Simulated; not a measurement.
# Two inputs for GaP with Mn replacing Ga

Cell: a supercell of GaP (zinc blende type, F-43m) built from a COD entry, with the ions relaxed around the defect (PBE).

```cif
data_MnGa26P27
_symmetry_space_group_name_H-M 'R3m:H'
_symmetry_Int_Tables_number 160
_cell_length_a 11.5623
_cell_length_b 11.5623
_cell_length_c 28.3216
_cell_angle_alpha 90.000
_cell_angle_beta 90.000
_cell_angle_gamma 120.000
loop_
_atom_site_label
_atom_site_type_symbol
_atom_site_symmetry_multiplicity
_atom_site_Wyckoff_symbol
_atom_site_fract_x
_atom_site_fract_y
_atom_site_fract_z
Mn Mn 3 a 0.0000 0.0000 0.9998
Ga2 Ga 9 b 0.1108 0.8892 0.8889
Ga3 Ga 9 b 0.2223 0.7777 0.7775
Ga5 Ga 9 b 0.2223 0.1111 0.7776
Ga6 Ga 18 c 0.3330 0.9991 0.6667
Ga9 Ga 9 b 0.4444 0.2222 0.5555
Ga14 Ga 3 a 0.0000 0.0000 0.6666
Ga15 Ga 9 b 0.1112 0.8888 0.5555
Ga18 Ga 9 b 0.2223 0.1111 0.4443
Ga27 Ga 3 a 0.0000 0.0000 0.3333
P28 P 3 a 0.0000 0.0000 0.9175
P29 P 9 b 0.1111 0.8889 0.8054
P30 P 9 b 0.2238 0.7762 0.6941
P32 P 9 b 0.2221 0.1110 0.6943
P33 P 18 c 0.3333 0.9997 0.5833
P36 P 9 b 0.4445 0.2222 0.4722
P41 P 3 a 0.0000 0.0000 0.5832
P42 P 9 b 0.1111 0.8889 0.4721
P45 P 9 b 0.2224 0.1112 0.3610
P54 P 3 a 0.0000 0.0000 0.2500
```

One atom of each set is listed; the run and its k-mesh use a cell of 54 atoms with edges of 11.56, 11.56, 11.56 Å.

Reference run. Method: Kohn–Sham DFT, PBE, plane waves and PAW, scalar-relativistic, collinear spin, 420 eV cutoff, Γ-centred 2×2×2 k-points, Fermi–Dirac smearing 0.01 eV. Start moments as typed (μB): 4 on each Mn, none on the rest.

**Question.** The input is changed as follows: `kpoints.mp_grid.grid`: [2, 2, 2] → [1, 1, 1]; `scf.algorithm`: not typed → density_mixing. What happens to V_zz (10²¹ V/m²) and η?

**Answer.** 

| site | V_zz reference | η reference | V_zz changed | η changed |
| --- | --- | --- | --- | --- |
| Mn | -0.31 | 0.00 | -0.71 | 0.00 |
| Ga2 | 0.43 | 0.24 | 0.73 | 0.50 |
| Ga3 | 0.44 | 0.18 | 0.75 | 0.47 |
| Ga6 | 0.48 | 0.10 | 0.82 | 0.33 |
| Ga14 | -0.032 | 0.00 | -0.079 | 0.00 |
| Ga27 | -0.045 | 0.00 | -0.090 | 0.00 |
| P28 | -3.11 | 0.00 | -2.65 | 0.00 |
| P29 | 0.57 | 0.10 | 1.15 | 0.21 |
| P30 | -2.91 | 0.02 | -2.13 | 0.07 |
| P32 | 0.64 | 0.09 | 1.32 | 0.18 |
| P36 | -0.12 | 0.52 | -0.14 | 0.07 |
| P45 | -0.12 | 0.69 | -0.17 | 0.33 |

The largest change of V_zz is on P30, from -2.91 to -2.13. In per cent, |V_zz| changes by -27 to -15 on P (all sites that start above 2). Where |V_zz| stays above 0.1, η moves most on P36, from 0.52 to 0.07. The table leaves out 8 of the 20 sites, with |V_zz| up to 0.15; their tensors move by 0.04 at most along any direction. The statements above cover all sites. In the changed run the k-mesh is coarser than the standard one, so its values aren't converged ones.

On the reference run: The defect repeats with the cell of 54 atoms, so it feels its images: sites between two images don't show the values beside a lone defect, and zeros or small values of η there can come from the images' arrangement. The centre was started off its lattice site, so that it could distort. The defect cell has no gap above 0.1 eV on its mesh, so the values can hang on the smearing and the k-mesh.

Cost: of two timed runs behind this (inputs of 54 atoms), the shorter took 14 s of wall time and the longer 1.7 min, on 4 threads of AMD EPYC 9R45 (Zen 5). Launch command: `dft run input.yaml --threads 4 --pin off --max-ram 10240MiB --backend cpu --events-out ev --progress --plain --runs-dir out`. The hosts were shared, so the times are rough. The program was a development build.
